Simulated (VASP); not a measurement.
# GaP (P6_3mc) in VASP: notebook

Runs on GaP. Level: LDA. Tasks: relaxation of cell and atoms.

All numbers are computed with VASP 6.6.1; they aren't measurements. Logs are shortened: lines on timing, memory, paths and dates and some standing lists are left out, and cuts for length are marked.

## Step 1: The structure

Symmetry: P6_3mc, No. 186, hexagonal system. Conventional cell: a = 3.842 Å, b = 3.842 Å, c = 6.333 Å, α = 90.00°, β = 90.00°, γ = 120.00°. Ga (site symmetry 3m) is surrounded by 4 P at 2.36 to 2.37 Å. P (site symmetry 3m) has 4 Ga at 2.36 to 2.37 Å as nearest neighbours.

Measurements of this composition are mostly on another form, of space group No. 216.

## Step 2: Relaxation of cell and atoms, LDA

File INCAR:

```
PREC = Accurate
ENCUT = 520
EDIFF = 1E-7
ISMEAR = 0
SIGMA = 0.02
LREAL = False
LASPH = True
NELM = 60
ALGO = Fast
ISIF = 3
LWAVE = False
LCHARG = False
IBRION = 2
NSW = 80
EDIFFG = -0.002
```

File KPOINTS:

```
regular mesh
0
Gamma
  9 9 6
```

File POSCAR:

```
GaP
1.0
    3.8417188800      0.0000000000      0.0000000000
   -1.9208594400      3.3270261500      0.0000000000
    0.0000000000      0.0000000000      6.3329327300
Ga P
2 2
Direct
    0.6666666700      0.3333333300      0.5000544900
    0.3333333300      0.6666666700      0.0000544900
    0.6666666700      0.3333333300      0.8739455100
    0.3333333300      0.6666666700      0.3739455100
```

Potentials or basis: VASP PAW LDA potentials, release 64 (Ga_d, P).

Run with:

```bash
$ cat potpaw_LDA.64/Ga_d/POTCAR potpaw_LDA.64/P/POTCAR > POTCAR
$ mpirun -np 1 vasp_std > vasp.out
```

OUTCAR:

```text
PREC = Accurate
   ENCUT = 520
   EDIFF = 1E-7
   ISMEAR = 0
   LREAL = False
   LASPH = True
   NELM = 60
   ISIF = 3
   IBRION = 2
   NSW = 80
   EDIFFG = -0.002

 ion  position               nearest neighbor table
   1  0.667  0.333  0.500-   4 2.36   4 2.36   4 2.36   3 2.37
   2  0.333  0.667  0.000-   3 2.36   3 2.36   3 2.36   4 2.37
   3  0.667  0.333  0.874-   2 2.36   2 2.36   2 2.36   1 2.37
   4  0.333  0.667  0.374-   1 2.36   1 2.36   1 2.36   2 2.37

  LATTYP: Found a hexagonal cell.
 ALAT       =     3.8417188800
 C/A-ratio  =     1.6484633384

  Lattice vectors:

 A1 = (   3.8417188800,   0.0000000000,   0.0000000000)
 A2 = (  -1.9208594400,   3.3270261500,   0.0000000000)
 A3 = (   0.0000000000,   0.0000000000,   6.3329327300)

Analysis of symmetry for initial positions (statically):
=====================================================================
 Subroutine PRICEL returns:
 Original cell was already a primitive cell.

 Routine SETGRP: Setting up the symmetry group for a
 hexagonal supercell.

 Subroutine GETGRP returns: Found 12 space group operations
 (whereof  6 operations were pure point group operations)
 out of a pool of 24 trial point group operations.

The static configuration has the point symmetry C_3v.
 The point group associated with its full space group is C_6v.

Analysis of symmetry for dynamics (positions and initial velocities):
=====================================================================
 Subroutine PRICEL returns:
 Original cell was already a primitive cell.

 Routine SETGRP: Setting up the symmetry group for a
 hexagonal supercell.

 Subroutine GETGRP returns: Found 12 space group operations
 (whereof  6 operations were pure point group operations)
 out of a pool of 24 trial point group operations.

The dynamic configuration has the point symmetry C_3v.
 The point group associated with its full space group is C_6v.

 Subroutine INISYM returns: Found 12 space group operations
 (whereof  6 operations are pure point group operations),
 and found     1 'primitive' translations

----------------------------------------------------------------------------------------

                                     Primitive cell

  volume of cell :      80.9444

  direct lattice vectors                    reciprocal lattice vectors
     3.841718880  0.000000000  0.000000000     0.260300150  0.150284361  0.000000000
    -1.920859440  3.327026150  0.000000000     0.000000000  0.300568723  0.000000000
     0.000000000  0.000000000  6.332932730     0.000000000  0.000000000  0.157904725

  length of vectors
     3.841718880  3.841718885  6.332932730     0.300568723  0.300568723  0.157904725

  position of ions in fractional coordinates (direct lattice)
     0.666666670  0.333333330  0.500054490
     0.333333330  0.666666670  0.000054490
     0.666666670  0.333333330  0.873945510
     0.333333330  0.666666670  0.373945510

  ion indices of the primitive-cell ions
   primitive index   ion index
                 1           1
                 2           2
                 3           3
                 4           4

----------------------------------------------------------------------------------------

 KPOINTS: regular mesh

Automatic generation of k-mesh.
 Grid dimensions read from file:
 generate k-points for:    9    9    6

 Generating k-lattice:

  Cartesian coordinates                     Fractional coordinates (reciprocal lattice)
     0.028922239  0.016698262  0.000000000     0.111111111  0.000000000  0.000000000
     0.000000000  0.033396525  0.000000000     0.000000000  0.111111111  0.000000000
     0.000000000  0.000000000  0.026317454     0.000000000  0.000000000  0.166666667

  Length of vectors
     0.033396525  0.033396525  0.026317454

  Shift w.r.t. Gamma in fractional coordinates (k-lattice)
     0.000000000  0.000000000  0.000000000

 Subroutine IBZKPT returns following result:
 ===========================================

 Found     48 irreducible k-points:

 Following reciprocal coordinates:
            Coordinates               Weight
  0.000000  0.000000  0.000000      1.000000
  0.111111  0.000000  0.000000      6.000000
  0.222222 -0.000000  0.000000      6.000000
  0.333333 -0.000000  0.000000      6.000000
  0.444444 -0.000000  0.000000      6.000000
  0.111111  0.111111  0.000000      6.000000
[... 16 lines left out ...]
  0.333333  0.222222  0.166667     24.000000
  0.333333  0.333333  0.166667      4.000000
 [... further k-points ...]
   k-points           NKPTS =     48   k-points in BZ     NKDIM =     48   number of bands    NBANDS=     22
   number of dos      NEDOS =    301   number of ions     NIONS =      4
   total plane-waves  NPLWV =  43200
   dimension x,y,z NGX =    30 NGY =   30 NGZ =   48
   dimension x,y,z NGXF=    60 NGYF=   60 NGZF=   96
   ions per type =               2   2
   NGX,Y,Z   is equivalent  to a cutoff of  12.98, 12.98, 12.60 a.u.
   NGXF,Y,Z  is equivalent  to a cutoff of  25.96, 25.96, 25.20 a.u.
 SYSTEM =  unknown system
   PREC   = accura    normal or accurate (medium, high low for compatibility)
   ISTART =      0    job   : 0-new  1-cont  2-samecut
   ICHARG =      2    charge: 1-file 2-atom 10-const
   ISPIN  =      1    spin polarized calculation?
   LNONCOLLINEAR =      F non collinear calculations
   LSORBIT =      F    spin-orbit coupling
   LASPH  =      T    aspherical Exc in radial PAW
   ENCUT  =  520.0 eV  38.22 Ry    6.18 a.u.   7.14  7.14 11.78*2*pi/ulx,y,z
   NELM   =     60;   NELMIN=  2; NELMDL= -5     # of ELM steps
   EDIFF  = 0.1E-06   stopping-criterion for ELM
   LREAL  =      F    real-space projection
   EDIFFG = -.2E-02   stopping-criterion for IOM
   NSW    =     80    number of steps for IOM
   IBRION =      2    ionic relax: 0-MD 1-quasi-New 2-CG
   NFREE  =      1    steps in history (QN), initial steepest desc. (CG)
   ISIF   =      3    stress and relaxation
   ISYM   =      2    0-nonsym 1-usesym 2-fastsym
   POTIM  = 0.5000    time-step for ionic-motion
   TEBEG  =    0.0;   TEEND  =   0.0 temperature during run
   PSTRESS=    0.0 pullay stress
   NELECT =      36.0000    total number of electrons
   NUPDOWN=      -1.0000    fix difference up-down
   EMIN   =  10.00;   EMAX   =-10.00  energy-range for DOS
   EFERMI =   0.00;   METHOD = LEGACY
   ISMEAR =     0;   SIGMA  =   0.02  broadening in eV -4-tet -1-fermi 0-gaus
   EFERMI_NEDOS =   21; number of points for ismear=-14 and -15
   IALGO  =     68    algorithm
   IMIX   =      4    mixing-type and parameters
     AMIX     =   0.40;   BMIX     =  1.00
     AMIX_MAG =   1.60;   BMIX_MAG =  1.00
  volume/ion in A,a.u.               =      20.24       136.56
  Fermi-wavevector in a.u.,A,eV,Ry     =   1.249626  2.361451 21.246389  1.561566
  Thomas-Fermi vector in A             =   2.383658
   LORBIT       =      0    0 simple, 1 ext, 2 COOP (PROOUT), +10 PAW based schemes
   GGA     = CA    functional components
   LHFCALC =     F    Hartree Fock is set to
   AEXX    =    0.0000 exact exchange contribution
   IVDW    =     0    specifies the selected vdW correction
   LEPSILON=     F    determine dielectric tensor
   LRPA    =     F    only Hartree local field effects (RPA)
 conjugate gradient relaxation of ions
 non-spin polarized calculation
 RMM-DIIS sequential band-by-band and
 Gauss-broadening in eV      SIGMA  =   0.02
  energy-cutoff  :      520.00
  volume of cell :       80.94
 maximum number of plane-waves:      2208
 NGX is ok and might be reduce to    30
   NGX = 15   NGY = 15   NGZ = 23

--------------------------------------- Ionic step        1  -------------------------------------------

 number of electron      35.9999989 magnetization

 Free energy of the ion-electron system (eV)
  ---------------------------------------------------
  ext. energy  EPLUGINS =         0.00000000
  ---------------------------------------------------
  free energy    TOTEN  =       -20.84932007 eV

  energy without entropy =      -20.84932007  energy(sigma->0) =      -20.84932007

------------------------ aborting loop because EDIFF is reached ----------------------------------------

  FORCE on cell =-STRESS in cart. coord.  units (eV):
  Direction    XX          YY          ZZ          XY          YZ          ZX
  --------------------------------------------------------------------------------------
  -------------------------------------------------------------------------------------
  Total       -1.3776546     -1.3776546     -1.3555615      0.0000000      0.0000000      0.0000000
  in kB      -27.2686894    -27.2686895    -26.8313872      0.0000000      0.0000000      0.0000000
  external PRESSURE =     -27.1229220 kB  Pullay stress =       0.0000000 kB
[... 95 lines left out ...]
  FREE ENERGIE OF THE ION-ELECTRON SYSTEM (eV)
  ---------------------------------------------------
  free  energy   TOTEN  =       -20.8710135442 eV

  energy  without entropy=      -20.8710135442  energy(sigma->0) =      -20.87101354

[... ionic steps 4 to 10 ...]

--------------------------------------- Ionic step       11  -------------------------------------------

 number of electron      35.9999968 magnetization

------------------------ aborting loop because EDIFF is reached ----------------------------------------

  FORCE on cell =-STRESS in cart. coord.  units (eV):
  Direction    XX          YY          ZZ          XY          YZ          ZX
  --------------------------------------------------------------------------------------
  -------------------------------------------------------------------------------------
  Total       -0.0101061     -0.0101061     -0.0113532      0.0000000     -0.0000000     -0.0000000
  in kB       -0.2065400     -0.2065400     -0.2320276      0.0000000     -0.0000000     -0.0000000
  external PRESSURE =      -0.2150359 kB  Pullay stress =       0.0000000 kB
[... 61 lines left out ...]
  energy  without entropy=      -20.8710284924  energy(sigma->0) =      -20.87102849

--------------------------------------- Ionic step       13  -------------------------------------------

 number of electron      35.9999968 magnetization

 Free energy of the ion-electron system (eV)
  ---------------------------------------------------
  ext. energy  EPLUGINS =         0.00000000
  ---------------------------------------------------
  free energy    TOTEN  =       -20.87102958 eV

  energy without entropy =      -20.87102958  energy(sigma->0) =      -20.87102958

 E-fermi :   5.0359     XC(G=0): -10.3042

 val. band max:        4.9499284613   @ k =   0.0000   0.0000   0.0000
 cond. band min:       6.2504053843   @ k =   0.0000   0.0000   0.0000
 fundamental gap:      1.3004769229
 Fermi energy:         5.0359378408

 k-point     1 :       0.0000    0.0000    0.0000
  band No.  band energies     occupation
      1     -10.0133      2.00000
      2      -9.9269      2.00000
      3      -9.9215      2.00000
      4      -9.9215      2.00000
      5      -9.9060      2.00000
      6      -9.9060      2.00000
[... 574 lines left out ...]
      6      -9.8721      2.00000
[... 14 lines left out ...]
     21       9.2109      0.00000
     22      11.3446      0.00000

 [... further k-points ...]

------------------------ aborting loop because EDIFF is reached ----------------------------------------

  FORCE on cell =-STRESS in cart. coord.  units (eV):
  Direction    XX          YY          ZZ          XY          YZ          ZX
  --------------------------------------------------------------------------------------
  -------------------------------------------------------------------------------------
  Total        0.0049298      0.0049298      0.0021249      0.0000000      0.0000000     -0.0000000
  in kB        0.1007531      0.1007531      0.0434285      0.0000000      0.0000000     -0.0000000
  external PRESSURE =       0.0816449 kB  Pullay stress =       0.0000000 kB
[... 19 lines left out ...]
  FREE ENERGIE OF THE ION-ELECTRON SYSTEM (eV)
  ---------------------------------------------------
  free  energy   TOTEN  =       -20.8710295816 eV

  energy  without entropy=      -20.8710295816  energy(sigma->0) =      -20.87102958

 reached required accuracy - stopping structural energy minimisation
```

It took 4.6 min on 1 thread of Intel Xeon 6975P-C (Granite Rapids), shared host; peak memory 0.21 GiB.

What came out:

| Property | Result |
| --- | --- |
| Free energy | -20.8710 eV |
| Relaxed volume | 19.60 Å³/atom |
| Relaxed cell | a = 3.800 Å, b = 3.800 Å, c = 6.269 Å, α = 90.00°, β = 90.00°, γ = 120.00° |
| Space group after relaxing (to 0.05 Å) | P6_3mc (No. 186) |
| Energy gained by relaxing | 5.4 meV/atom |
| Ionic steps | 13 |
| Pressure after relaxing | 0.0 GPa |
| Band gap on the k mesh | 1.30 eV, direct |

Step by step:
| step | energy change (eV) | largest force (eV/Å) | pressure (GPa) | volume (Å³) |
| --- | --- | --- | --- | --- |
| 1 | 0.0000 | 0.0085 | -2.71 | 80.94 |
| 2 | -0.0144 | 0.0213 | 1.68 | 77.00 |
| 3 | -0.0217 | 0.0096 | -0.01 | 78.42 |
| 4 | -0.0217 | 0.0102 | 0.04 | 78.38 |
| 5 | -0.0217 | 0.0014 | -0.06 | 78.42 |
| 6 | -0.0217 | 0.0037 | 0.01 | 78.41 |
| 7 | -0.0217 | 0.0016 | -0.02 | 78.42 |
| 8 | -0.0217 | 0.0030 | -0.02 | 78.42 |
| 9 | -0.0217 | 0.0001 | -0.03 | 78.40 |
| 10 | -0.0217 | 0.0033 | 0.02 | 78.38 |
| 11 | -0.0217 | 0.0007 | -0.02 | 78.40 |
| 12 | -0.0217 | 0.0022 | 0.04 | 78.39 |
| 13 | -0.0217 | 0.0003 | 0.01 | 78.39 |

Final structure:
```
Ga P
1.0
     3.80001    0.00000    0.00000
    -1.90001    3.29091    0.00000
     0.00000    0.00000    6.26872
Ga P
2 2
Direct
  0.66667 0.33333 0.50013
  0.33333 0.66667 0.00013
  0.66667 0.33333 0.87387
  0.33333 0.66667 0.37387
```

Levels at points of the mesh, in eV from the valence-band top:
```tsv
k point	band 14	band 15	band 16	band 17	band 18	band 19	band 20	band 21	band 22
(0.00, 0.00, 0.00)	-1.31	-1.31	-0.20	0.00	0.00	1.30	1.91	3.53	3.53
(0.00, 0.00, 0.50)	-4.17	-0.74	-0.74	-0.74	-0.74	2.09	2.09	4.33	4.33
```

Caveat: an odd mesh through Γ misses points on the zone boundary, where band edges often lie.

## Step 3: Relaxation of cell and atoms, LDA

This run uses another cell than the first one, of 19.60 Å³/atom, 0.968 times its volume.

INCAR is that of step 2.

KPOINTS is that of step 2.

File POSCAR:

```
GaP                                     
1.0
    3.8000142857      0.0000000000     -0.0000000000
   -1.9000071429      3.2909089117     -0.0000000000
   -0.0000000000      0.0000000000      6.2687173766
  Ga              P             
     2     2
Direct
     0.6666666699999979    0.3333333300000021    0.5001347275953322
     0.3333333300000021    0.6666666699999979    0.0001347275953323
     0.6666666699999979    0.3333333300000021    0.8738652724046629
     0.3333333300000021    0.6666666699999979    0.3738652724046631
```

Potentials or basis: VASP PAW LDA potentials, release 64 (Ga_d, P).

Run with:

```bash
$ cat potpaw_LDA.64/Ga_d/POTCAR potpaw_LDA.64/P/POTCAR > POTCAR
$ mpirun -np 1 vasp_std > vasp.out
```

Wall time 91 s (1 thread of Intel Xeon 6975P-C (Granite Rapids), shared host); peak memory 0.21 GiB.

Results (log left out):

- Free energy: -20.8708 eV
- Relaxed volume: 19.60 Å³/atom
- Relaxed cell: a = 3.800 Å, b = 3.800 Å, c = 6.269 Å, α = 90.00°, β = 90.00°, γ = 120.00°
- Space group after relaxing (to 0.05 Å): P6_3mc (No. 186)
- Energy gained by relaxing: 0.0 meV/atom
- Ionic steps: 4
- Pressure after relaxing: 0.0 GPa
- Band gap on the k mesh: 1.30 eV, direct

Final structure:
```xyz
4
Lattice="3.8002 0.0000 0.0000 -1.9001 3.2911 0.0000 0.0000 0.0000 6.2690" Properties=species:S:1:pos:R:3 pbc="T T T"
Ga    1.9001    1.0970    3.1353
Ga    0.0000    2.1941    0.0008
P     1.9001    1.0970    5.4783
P     0.0000    2.1941    2.3438
```

Levels at points of the mesh, in eV from the valence-band top:
| k point | band 15 | band 16 | band 17 | band 18 | band 19 | band 20 | band 21 | band 22 |
| --- | --- | --- | --- | --- | --- | --- | --- | --- |
| (0.00, 0.00, 0.00) | -1.31 | -0.20 | 0.00 | 0.00 | 1.30 | 1.91 | 3.53 | 3.53 |
| (0.00, 0.00, 0.50) | -0.74 | -0.74 | -0.74 | -0.74 | 2.09 | 2.09 | 4.33 | 4.33 |

Caveat: an odd mesh through Γ misses points on the zone boundary, where band edges often lie.
